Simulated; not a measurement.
## Settings compared: K2PtCl4

Launch command:

```bash
dft run input.yaml --threads 1 --pin off --max-ram 2560MiB --backend cpu --events-out ev --progress --plain --runs-dir out
```

Input:

```yaml
crystal:
  lattice:
    - [7.18466123, 0.0, 0.0]
    - [0.0, 7.18466123, 0.0]
    - [0.0, 0.0, 4.22513535]
  atoms:
    - { symbol: Pt, position: [0.5, 0.5, 0.5] }
    - { symbol: Cl, position: [0.737, 0.263, 0.5] }
    - { symbol: Cl, position: [0.737, 0.737, 0.5] }
    - { symbol: Cl, position: [0.263, 0.737, 0.5] }
    - { symbol: Cl, position: [0.263, 0.263, 0.5] }
    - { symbol: K, position: [0.0, 0.5, 0.0] }
    - { symbol: K, position: [0.5, 0.0, 0.0] }
  symmetry: { tolerance: 0.0003 }
kpoints:
  mp_grid: { grid: [3, 3, 4], shift: [0, 0, 0] }
magnetization:
  spin_polarized: false
scf:
  occupations: { method: fermi_dirac, width: 0.1116 }
hamiltonian:
  pseudopotentials: { kind: paw }
  xc: pbe
basis:
  ecutwfc: 420
output:
  forces: true
  stress: true
  eigenvalues: true
  write_density: true
  write_potential: true
  elf: true
  volumetric_format: npy
```

Origin of the cell: a database entry, scaled a little.

Output of this run (shortened):

```
SCF iter   1: F=—  HF=-19925.918580 eV  Δρ=7.37e-4  dr2=4.57e-4  defer=3
SCF iter   2: F=—  HF=-19925.921473 eV  Δρ=4.59e-4  dr2=1.76e-4  defer=4
SCF iter   3: F=—  HF=-19925.921710 eV  Δρ=1.49e-4  dr2=2.47e-5  defer=4
SCF iter   4: F=—  HF=-19925.921343 eV  Δρ=3.50e-5  dr2=2.40e-6  defer=4
SCF iter   5: F=—  HF=-19925.921343 eV  Δρ=1.91e-5  dr2=1.35e-6  defer=4
SCF iter   6: F=—  HF=-19925.921343 eV  Δρ=1.19e-5  dr2=3.75e-7  defer=4
SCF iter   7: F=-19925.921343 eV  HF=-19925.921343 eV  Δρ=1.52e-6  dr2=5.91e-9
WARN: The input density's exchange-correlation potential varies sharply where the density is thin. Do not read a vacuum level from v_tot or v_xc, or from such a field of the output density. O […]
SCF 1 converged in 7 iterations: F = -19925.921343 eV  dr2 = 5.91e-9
SCF converged after 7 iterations
Free energy (F): -19925.921343 eV
Harris-Foulkes:  -19925.921343 eV  (|F-HF|=2.74e-9)
Internal energy: -19925.919957 eV  (E = F + TS)
E sigma→0 (E₀):  -19925.920650 eV
Entropy (-TS):   -0.001387 eV (-0.198 meV/atom)
Fermi energy:    3.543350 eV
--- Per-component energies (eV) ---
  E_band       = -777.449130
  E_kinetic    = 1786.006166
  E_local      = -6297.603913  (includes V_loc(G=0)·N_el)
  E_nonlocal   = 340.034779
  E_hartree    = 2422.537828
  E_xc         = -958.353940
  E_vxc        = -1117.421620  (∫ρ·V_xc dr)
  E_paw        = -13654.819761  (= ΣΔE_a)
  E_vpaw       = -333.540175  (= ΣTr[D̂ρ^β])
  E_aug_tail   = 0.000558  (compensation charges beyond the density's cutoff)
  E_ewald      = -3563.721673
  E_smearing   = -0.001387  (= −TS)
  Σ components = -19925.921343   (vs F -19925.921343, Δ=0.00e0)
--- Forces (eV/Å), atoms counted from 1 ---
  atom   1  Pt     0.000000    -0.000000    -0.000000
  atom   2  Cl    -0.613959     0.613959    -0.000000
  atom   3  Cl    -0.613959    -0.613959     0.000000
  atom   4  Cl     0.613959    -0.613959     0.000000
  atom   5  Cl     0.613959     0.613959    -0.000000
  atom   6  K     -0.000000     0.000000     0.000000
  atom   7  K      0.000000    -0.000000    -0.000000
  max |Σ_I F_I| component: 1.11e-16 eV/Å
--- Stress (GPa, compression-positive) ---
       -2.993761       0.000000      -0.000000
        0.000000      -2.993761      -0.000000
       -0.000000      -0.000000       0.081226
  P = ⅓ Tr σ = -1.9688 GPa (-19.688 kbar)
```

The same input was run again with these changes:

1. `hamiltonian.hubbard` default → { sites: [{ species: Pt, l: d, u_eff: 8.0 }], double_counting: amf }
2. `scf.algorithm` default → density_mixing; `hamiltonian.hubbard` default → { sites: [{ species: Pt, l: d, u_eff: 5.0 }], double_counting: amf }
3. `magnetization` { spin_polarized: false } → { spin_polarized: true, spin_orbit: true }; `hamiltonian.pseudopotentials` { kind: paw } → { kind: nc }; `scf.max_iter` default → 75; typed moments: none

| run | end | SCF iterations | P (GPa) | max force component (eV/Å) | gap on mesh (eV) | moment (μB) | ΔE(σ→0) (meV/atom) |
| --- | --- | --- | --- | --- | --- | --- | --- |
| base | converged | 7 | -1.97 | 0.614 | 1.57 | – | 0 |
| 1 | converged | 9 | -0.58 | 0.252 | 4.26 | – | – |
| 2 | converged | 9 | -1.33 | 0.454 | 3.28 | – | – |
| 3 | input refused | 0 | – | – | – | – | – |

Energies are compared only where functional, datasets, charge and starting cell are the same.

Caveats of the base run: no spin-orbit coupling, though heavy elements are present; the exchange-correlation potential is rough where the density is thin.

Time of the base run: 3.1 s on 1 thread of Intel(R) Xeon(R) 6975P-C (Granite Rapids) (shared host), peak memory 0.45 GiB, from the program's own first density.
